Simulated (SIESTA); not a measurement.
Input of a SIESTA 5.4.2 run:

The input HgSe.fdf:

```
SystemName                      HgSe
SystemLabel                     HgSe
NumberOfSpecies                 2
NumberOfAtoms                   2
%block ChemicalSpeciesLabel
  1  80 Hg
  2  34 Se
%endblock ChemicalSpeciesLabel

LatticeConstant                 1.0 Ang
%block LatticeVectors
     0.0000000000     3.0390000000     3.0390000000
     3.0390000000     0.0000000000     3.0390000000
     3.0390000000     3.0390000000     0.0000000000
%endblock LatticeVectors
AtomicCoordinatesFormat         Fractional
%block AtomicCoordinatesAndAtomicSpecies
     0.0000000000     0.0000000000     0.0000000000  1  Hg
     0.7500000000     0.7500000000     0.7500000000  2  Se
%endblock AtomicCoordinatesAndAtomicSpecies

%block kgrid.MonkhorstPack
    8   0   0  0.0
    0   8   0  0.0
    0   0   8  0.0
%endblock kgrid.MonkhorstPack
XC.Functional                   GGA
XC.Authors                      RPBE
PAO.BasisSize                   DZP
PAO.EnergyShift                 0.002 Ry
Mesh.Cutoff                     800 Ry
OccupationFunction              FD
ElectronicTemperature           0.05 eV
MaxSCFIterations                120
SCF.MustConverge                false
SCF.Mixer.Method                Pulay
SCF.Mixer.Weight                0.25
SCF.Mixer.History               8
SCF.DM.Tolerance                5.0e-05
SCF.H.Tolerance                 1.0e-03 eV
WriteForces                     true
Charge.Mulliken                 end
MD.TypeOfRun                    CG
MD.Steps                        40
MD.MaxForceTol                  0.04 eV/Ang
MD.MaxDispl                     0.1 Ang
WriteCoorStep                   true
AtomCoorFormatOut               Fractional
MD.VariableCell                 true
MD.MaxStressTol                 0.1 GPa
```

Potentials or basis: PseudoDojo 0.4 standard (PBE files), DZP (energy shift 0.002 Ry).

Run with:

```bash
$ siesta < HgSe.fdf > HgSe.out 2>&1
```

Problem. Estimate the relaxed volume.

Solution. 32.93 Å³/atom.

Problem. Estimate the band gap on the k mesh.

Solution. None (metal or under the smearing width).

Problem. What does it give for the space group after relaxing (to 0.05 Å)?

Solution. F-43m (No. 216).

Problem. What does it give for the relaxed cell?

Solution. a = 4.533 Å, b = 4.533 Å, c = 4.533 Å, α = 59.99°, β = 59.99°, γ = 59.99°.

The path:
```csv
step,energy change (eV),largest force (eV/Å),pressure (GPa),volume (Å³)
1,0.0000,0.0000,8.49,56.13
2,-0.0883,0.0005,6.20,58.10
3,-0.1803,0.0011,3.10,61.34
4,-0.2193,0.0015,0.48,64.99
5,-0.2065,0.0013,-1.47,68.77
6,-0.2206,0.0014,-0.01,65.87
```

Caveat: semicore shells carry a single zeta, which can move pressures by several GPa and volumes by a few percent; the volume moved by over 15 %; the valence orbitals were made in a potential fitted to the semicore shell under them, which widens gaps by tenths of an eV or more; the potentials were made for another functional, which shifts forces and pressure; the volume moved by +17 % from the deposited cell, more than functionals usually miss; the basis of atomic orbitals isn't converged, which shifts pressures, moduli and gaps. Spin-orbit coupling is left out, which matters for the levels of Hg.

Time and hardware: the RPBE cell relaxation behind this (2 atoms in its input) took 1.8 min on one thread of Arm Neoverse V1. The host was shared with other jobs.
